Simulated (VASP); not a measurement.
A run of VASP 6.6.1 is set up as follows.

File INCAR:

```
SYSTEM = GdS
PREC = Accurate
ENCUT = 520
EDIFF = 1E-7
ISMEAR = -1
SIGMA = 0.05
LREAL = .False.
LASPH = .True.
NELM = 150
ALGO = Normal
ISIF = 2
LWAVE = .False.
LCHARG = .False.
ISPIN = 2
MAGMOM = 7 0
LORBIT = 11
LMAXMIX = 6
GGA = PE
NBANDS = 23
```

File KPOINTS:

```
regular mesh
0
Gamma
  8 8 8
  0 0 0
```

POSCAR

```
GdS
1.0
    0.0000000000      2.8141128325      2.8141128325
    2.8141128325      0.0000000000      2.8141128325
    2.8141128325      2.8141128325      0.0000000000
Gd S
1 1
Direct
    0.0000000000      0.0000000000      0.0000000000
    0.5000000000      0.5000000000      0.5000000000
```

Potentials or basis: VASP PAW PBE potentials, release 64 (Gd, S).

Run with:

```console
$ cat potpaw_PBE.64/Gd/POTCAR potpaw_PBE.64/S/POTCAR > POTCAR
$ mpirun -np 1 vasp_std > vasp.out
```

Predict the band gap on the k mesh.

none (metal or under the smearing width).

Estimate the site moments.

Gd +6.62; S -0.03 μB.

Caveat: spin-orbit coupling is left out, which moves the levels of the heavy elements; a cell with one magnetic atom can't hold antiferromagnetic order, which such compounds often take; without U or exact exchange the f levels are misplaced, which can shift volumes. The state reached can hang on the start; a lower one may exist.

The PBE single point behind this (2 atoms in its input) took 57 s of wall time on one MPI rank of Intel Xeon 6975P-C (Granite Rapids). The host was shared, so the time is rough.
